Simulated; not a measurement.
A run of the program:

The input input.yaml:

```yaml
crystal:
  lattice:
    - [2.58699959, 0.0, 0.0]
    - [0.0, 2.58699959, 0.0]
    - [0.0, 0.0, 2.58699959]
  atoms:
    - { symbol: Ni, position: [0.5, 0.5, 0.5], spin: 1.0 }
    - { symbol: Be, position: [0.0, 0.0, 0.0] }
hamiltonian:
  xc: pbe
  pseudopotentials: { kind: paw }
magnetization:
  spin_polarized: true
kpoints:
  mp_grid: { grid: [10, 10, 10] }
scf:
  occupations: { method: fermi_dirac, width: 0.05 }
output:
  forces: true
  stress: true
  eigenvalues: true
```

Potentials or basis: built-in PAW.

Command:

```sh
$ dft run input.yaml --threads 2 --pin off --max-ram 5120MiB --backend cpu --events-out ev --progress --plain --runs-dir out
```

Hardware: 2 threads of Intel(R) Xeon(R) Processor @ 2.70GHz, with other jobs on the host.

Question: Estimate the wall time of this run.

Answer: Wall time 3.2 s on 2 threads of Intel(R) Xeon(R) Processor @ 2.70GHz (shared host), peak memory 0.33 GiB. Counts: scf iterations 11, plane waves 341, k points 56, bands 15.
